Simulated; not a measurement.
CaS: what symmetry allows forces and stress to be

```xyz
2
Lattice="0.1100 2.6647 2.6997 2.8097 0.0000 2.8097 2.8059 2.7709 0.0038" Properties=species:S:1:pos:R:3 pbc="T T T"
Ca   -0.0210    0.0000   -0.0210
S     2.8838    2.7178    2.7775
```

Method: DFT PBEsol, scalar-relativistic, plane waves, PAW.

Settings: cutoff 420 eV, Γ-centred mesh 8×8×8 on the computed 2-atom cell, Gaussian smearing of 0.02 eV; no spin polarisation.

This distorted cell has space group C2, with 2 operations.

**Question.** Without a calculation: in which directions can each atom feel a force?

**Answer.** A force must be left unchanged by every operation that keeps its atom in place, so it lies in the space that those operations leave fixed. Atoms that the group maps onto each other feel forces of one size.
```
atom site symmetry operations at the site equivalent to atom allowed force (Cartesian)
 Ca1              2                       2                   1   along (0.71, 0.00, 0.71)
  S2              2                       2                   2   along (0.71, 0.00, 0.71)
```

That leaves 2 independent force components of 6, tied by 1 condition that the forces sum to zero, so 1 remains. A relaxation in this cell that keeps the symmetry moves the atoms in these directions alone.

**Question.** And the stress tensor?

**Answer.** It must be invariant under the point group, which leaves 4 independent components: xx = zz. Further linear relations between components hold in this frame.

**Question.** Do the computed values obey this?

**Answer.** Yes. Forces (eV/Å):
```
Ca1  0.195  0.000  0.195
S2  -0.195  0.000 -0.195
```

Stress (GPa, compression positive, xx yy zz yz xz xy): 5.43 7.41 5.43 1.19 -1.31 -1.19. The program imposes the same operations on density, forces and stress, so this confirms the analysis and is no independent test of the calculation.

The PBEsol single point behind this (2 atoms in its input) took 17 s of wall time on one thread (processor not recorded). Launch command: `dft run input.yaml --threads 1 --pin off --max-ram 1331MiB --backend cpu --events-out ev --progress --plain --runs-dir out`. The program was a development build.
